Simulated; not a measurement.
Input and command of a calculation (plane waves; scalar-relativistic PAW potentials unless the input names others):

```yaml
crystal:
  lattice:
    - [4.2291935158, 0.0, 0.0]
    - [-2.1145967579, 3.6625890222, 0.0]
    - [0.0, 0.0, 4.2738474046]
  atoms:
    - { symbol: Ca, position: [0.0, 0.0, 0.0] }
    - { symbol: Ga, position: [0.33333333, 0.66666667, 0.5] }
    - { symbol: Ga, position: [0.66666667, 0.33333333, 0.5] }
basis:
  ecutwfc: 420
kpoints:
  mp_grid: { grid: [12, 12, 10] }
hamiltonian:
  xc: pbesol
scf:
  occupations: { method: methfessel_paxton, width: 2.0 }
  max_iter: 50
output:
  forces: true
  eigenvalues: true
  stress: true
```

```bash
dft run input.yaml --threads 1 --pin off --max-ram 1331MiB --backend cpu --events-out ev --progress --plain --runs-dir out
```

Abridged log:
```
Basis set: ecut = 420 eV, 1269 PW (Γ), exchange–correlation on 60×60×60 points (8 copies of the dense FFT grid, shifted against one another)
Bands: 30, of which v1, the nominal top of the filled ones, is band 18 counted from 1 (17 counted from 0)
Symmetry: 24 space group operations
k-points: 114 of 1440
SCF iter   1: F=—  HF=-9281.653497 eV  |F-HF|=—  |Δ(HF+E_count)|=         —  Δρ=4.61e-3  dr2=1.54e-2  ethr=1.77e-3  ⟨swp⟩=7.0  Hψ=16903  notcnv=0
SCF iter   2: F=—  HF=-9281.649938 eV  |F-HF|=—  |Δ(HF+E_count)|=   3.56e-3  S|Δr|=    0.00e0  Δρ=2.36e-3  dr2=5.35e-3  ethr=4.27e-5  ⟨swp⟩=2.0  Hψ=6030  notcnv=0
SCF iter   3: F=—  HF=-9281.648580 eV  |F-HF|=—  |Δ(HF+E_count)|=   1.36e-3  S|Δr|=    0.00e0  Δρ=1.03e-3  dr2=1.02e-3  ethr=1.49e-5  ⟨swp⟩=2.6  Hψ=6259  notcnv=0
SCF iter   4: F=—  HF=-9281.648343 eV  |F-HF|=—  |Δ(HF+E_count)|=   2.38e-4  S|Δr|=    0.00e0  Δρ=5.09e-4  dr2=1.70e-4  ethr=2.83e-6  ⟨swp⟩=2.0  Hψ=4945  notcnv=0
SCF iter   5: F=—  HF=-9281.648276 eV  |F-HF|=—  |Δ(HF+E_count)|=   6.67e-5  S|Δr|=    0.00e0  Δρ=1.46e-4  dr2=1.58e-5  ethr=4.71e-7  ⟨swp⟩=2.0  Hψ=4655  notcnv=0
SCF iter   6: F=—  HF=-9281.648269 eV  |F-HF|=—  |Δ(HF+E_count)|=   6.73e-6  S|Δr|=    0.00e0  Δρ=3.30e-5  dr2=1.22e-6  ethr=4.39e-8  ⟨swp⟩=2.1  Hψ=5484  notcnv=0
SCF iter   7: F=—  HF=-9281.648269 eV  |F-HF|=—  |Δ(HF+E_count)|=   8.22e-8  S|Δr|=    0.00e0  Δρ=1.12e-5  dr2=1.74e-7  ethr=3.39e-9  ⟨swp⟩=2.6  Hψ=4932  notcnv=0
SCF iter   8: F=-9281.648269 eV  HF=-9281.648269 eV  |F-HF|=6.24e-9  |Δ(HF+E_count)|=   3.98e-8  S|Δr|=    0.00e0  Δρ=3.09e-6  dr2=1.33e-8  ethr=2.78e-10  ⟨swp⟩=4.4  Hψ=10906  notcnv=0
SCF 1 converged in 8 iterations: F = -9281.648269 eV  dr2 = 1.33e-8
SCF converged after 8 iterations
Stability not checked: this state was not tested for a lower state beside it, because cold or Methfessel-Paxton smearing, or corrected tetrahedra, fill the levels in a way that the test cannot read (fill_not_monotonic; see scf.lower_state_search)
Free energy (F): -9281.648269 eV
Harris-Foulkes:  -9281.648269 eV  (|F-HF|=6.24e-9)
Internal energy: -9281.831666 eV  (E = F + TS)
E sigma→0 (E₀):  -9281.694118 eV
Entropy (-TS):   0.183397 eV (61.132 meV/atom)
Fermi energy:    8.608582 eV
--- Forces (eV/Å), atoms counted from 1 ---
  atom   1  Ca     0.00000000     0.00000000     0.00000000
  atom   2  Ga     0.00000000     0.00000000     0.00000000
  atom   3  Ga     0.00000000     0.00000000     0.00000000
--- Stress (GPa, compression-positive) ---
        0.014529       0.000000       0.000000
        0.000000       0.014529       0.000000
        0.000000       0.000000      -1.474340
  P = ⅓ Tr σ = -0.4818 GPa (-4.818 kbar)
```

Problem. Find the fault.

Solution. The fault is a smearing of electronvolts (scf.occupations: {"method": "gaussian", "width": 0.1} → {"method": "methfessel_paxton", "width": 2.0}, the first being the value of the sound run). Setting it back cures it. The run converged all the same, with an energy at zero smearing 10.55 meV/atom below the reference's, pressure -0.48 GPa, largest force 0.000 eV/Å, no gap on the mesh, so convergence alone doesn't show that an input is right. A reference run from the same start on usual settings converged with pressure 0.40 GPa, largest force 0.000 eV/Å, no gap on the mesh.

Of two timed runs behind this (inputs of 3 atoms), the shorter took 5.3 s of wall time and the longer 5.7 s, on one thread (processor not recorded). For example: PBEsol single point, 5.7 s. The program was a development build.
